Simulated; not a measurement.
The system is ThP.

```xyz
2
Lattice="0.0000 2.9120 2.9120 2.9120 0.0000 2.9120 2.9120 2.9120 0.0000" Properties=species:S:1:pos:R:3 pbc="T T T"
Th    2.9120    2.9120    2.9120
P     0.0000    0.0000    0.0000
```

```yaml
Program: an electronic-structure code
Task: relaxation of cell and atoms
Functional: PBE
Potentials_or_basis: built-in PAW
Cutoff: "420 eV (not typed: the program's choice for these potentials)"
k_mesh: 8 × 8 × 8
Occupations: fermi-dirac, width 0.05 eV
Spin: no spin polarisation
Hubbard_terms: Th f U = 6 eV
```

At the start: volume 24.69 Å³/atom.

Q: How do energy, volume and symmetry change on relaxing?

A: It ends after 5 steps and the volume is 25.89 Å³/atom (+4.8 %); space group Fm-3m (No. 225, to 0.05 Å).

Step by step:
| step | energy change (eV) | largest force (eV/Å) | volume (Å³) |
| --- | --- | --- | --- |
| 1 | 0.0000 | 0.0000 | 49.39 |
| 2 | -0.0387 | 0.0000 | 52.16 |
| 3 | -0.0397 | 0.0000 | 51.80 |
| 4 | -0.0397 | 0.0000 | 51.77 |
| 5 | -0.0400 | 0.0000 | 51.77 |

Final structure:
```xyz
2
Lattice="0.0000 2.9582 2.9582 2.9582 0.0000 2.9582 2.9582 2.9582 0.0000" Properties=species:S:1:pos:R:3 pbc="T T T"
Th    2.9582    2.9582    2.9582
P     0.0000    0.0000    0.0000
```

Caveat: the magnetic or orbital state may not be the lowest; the plane-wave basis is chosen anew once the cell has moved, so the energies of steps on either side of that aren't comparable; U without spin polarisation on a metal has little footing; the U is typed as a test and isn't derived for this compound.

The PBE+U cell relaxation behind this (2 atoms in its input) took 7.8 s of wall time on 2 threads of Arm Neoverse V1, with a peak memory of 0.36 GiB. The command was `dft run input.yaml --threads 2 --pin off --max-ram 5632MiB --backend cpu --events-out ev --progress --plain --runs-dir out`. The host was shared, and the program was a development build.
